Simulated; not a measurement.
Runs of the program on TiPt3. Symmetry: Pm-3m, No. 221, cubic system. Conventional cell: a = 3.897 Å, b = 3.897 Å, c = 3.897 Å, α = 90.00°, β = 90.00°, γ = 90.00°. Pt (site symmetry 4/mmm) has 8 Pt at 2.76 Å and 4 Ti at 2.76 Å as nearest neighbours. Around Ti (site symmetry m-3m) lie 12 Pt at 2.76 Å.

| task | level | cutoff (eV) | pressure (GPa) |
| --- | --- | --- | --- |
| band structure | PBEsol | 254 | 0.5 |
| band structure | LDA | 254 | (a) |
| band structure | PBE | 255 | 10.1 |
| band structure | r2SCAN | 255 | 5.0 |

Alike in all rows: potentials or basis all-electron LAPW, scalar-relativistic; no spin polarisation; cell as given; k mesh 7 × 7 × 7; smearing fermi-dirac 0.05 eV; basis error allowed 0.002 eV/atom.

**Question.** Estimate the missing entries.

**Answer.** (a) -5.0.

Not every run made on this cell is shown here.

Time and hardware: 4 timed runs behind this (inputs of 4 atoms) took 37 to 39 s of wall time each, on 2 threads of Arm Neoverse V2. The hosts were shared, and the program was a development build.
